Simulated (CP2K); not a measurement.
## TiRu: band structure with LDA

The system is TiRu.

```xyz
2
Lattice="3.0670 0.0000 0.0000 0.0000 3.0670 0.0000 0.0000 0.0000 3.0670" Properties=species:S:1:pos:R:3 pbc="T T T"
Ru    0.0000    0.0000    0.0000
Ti    1.5335    1.5335    1.5335
```

```yaml
Program: CP2K 2026.2
Task: band structure
Functional: LDA
Potentials_or_basis: POTENTIAL_UZH Ru GTH-PBE-q16, Ti GTH-PBE-q12; TZVP-MOLOPT-PBE-GTH basis
Density_cutoff: 9184 eV
k_mesh: 9 × 9 × 9
Occupations: fermi-dirac, width 0.05 eV
Spin: no spin polarisation
SCF_solver: diagonalisation with k points
Quickstep_method: GPW
EPS_DEFAULT: 1.0E-9
EPS_SCF: 1.0E-6
MAX_SCF: 100
SCF_GUESS: ATOMIC
k_points_reduced_by_the_point_group: yes
Mesh_centred_on_Gamma: yes
CHOLESKY: OFF
EPS_EIGVAL: 1.0E-7
MIXING_METHOD: BROYDEN_MIXING
MIXING_ALPHA: 0.4
NBUFFER: 8
NGRIDS: 4
Basis_sets: Ru TZVP-MOLOPT-PBE-GTH-q16, Ti TZVP-MOLOPT-PBE-GTH-q12
Potentials: Ru GTH-PBE-q16 of POTENTIAL_UZH, Ti GTH-PBE-q12 of POTENTIAL_UZH
ADDED_MOS: "[16]"
Points_a_segment_of_the_path_NPOINTS: 8
Bands_added_on_the_path: 2
REL_CUTOFF_Ry: 60 Ry
MIXING_BETA_1/bohr: 1.5 1/bohr
CUTOFF_of_the_grids: 675 Ry
```

| Property | Result |
| --- | --- |
| Pressure | -7.9 GPa |
| Band gap on the k mesh | none (metal or under the smearing width) |
| Mulliken charges | Ru -0.70; Ti +0.70 e |

Levels at the corners of the path, in eV from the Fermi level:
```
point  band 12  band 13  band 14  band 15  band 16  band 17
    Γ    -1.45    -1.45    -1.45     1.58     1.58     3.37
    X    -1.68    -1.68    -0.92    -0.47     0.68     0.68
    M    -3.07     0.56     0.99     1.39     1.39     1.94
    Γ    -1.45    -1.45    -1.45     1.58     1.58     3.37
    R    -1.42    -1.42    -1.42     0.64     0.64     2.98
    X    -1.68    -1.68    -0.92    -0.47     0.68     0.68
    M    -3.07     0.56     0.99     1.39     1.39     1.94
    R    -1.42    -1.42    -1.42     0.64     0.64     2.98
```

It took 64 s on 1 thread of AMD EPYC 9R45 96-Core Processor (Zen 5), on a shared host, peak memory 0.42 GiB.

Caveat: Mulliken charges move with the basis; the potentials were made for another functional, which shifts forces and pressure; the basis of atomic orbitals isn't converged, which shifts pressures, moduli and gaps.
